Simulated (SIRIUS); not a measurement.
# YN: single point with PBE

YN:

```
CELL_PARAMETERS angstrom
0.00000 2.64799 2.64799
2.64799 0.00000 2.64799
2.64799 2.64799 0.00000
ATOMIC_POSITIONS crystal
Y 0.95034 0.96928 0.02318
N 0.79966 0.78072 0.72682
```

The cell comes from a database or a generator and needn't be the stable form of this composition.

The cell isn't the ideal one: atom 2 moved 0.45 Å.

```yaml
Program: SIRIUS 7.10.0
Task: single point
Functional: PBE
Potentials_or_basis: in-house norm-conserving set, PBE (scalar relativistic)
Cutoff: 1254 eV
Density_cutoff: 5016 eV
k_mesh: 5 × 5 × 5
Occupations: fermi-dirac, width 0.05 eV
Spin: no spin polarisation
```

| Item | Value |
| --- | --- |
| Pressure | 9.1 GPa |
| Largest force | 4.526 eV/Å |
| Band gap on the k mesh | 1.82 eV |

Forces on the atoms (eV/Å):
```
Y    1.918  1.895  3.635
N   -1.918 -1.895 -3.635
```

Stress tensor (GPa, compression positive):
```
13.37 15.79  5.94
15.79 11.83  4.17
 5.94  4.17  1.96
```

Run time: 68 s on 1 thread of Arm Neoverse V2, with other jobs on the host, peak memory 0.49 GiB.

Caveat: an odd mesh through Γ misses points on the zone boundary, where band edges often lie; forces of over 1 eV/Å show positions far from the minimum, so gaps and moduli don't describe the material at rest.
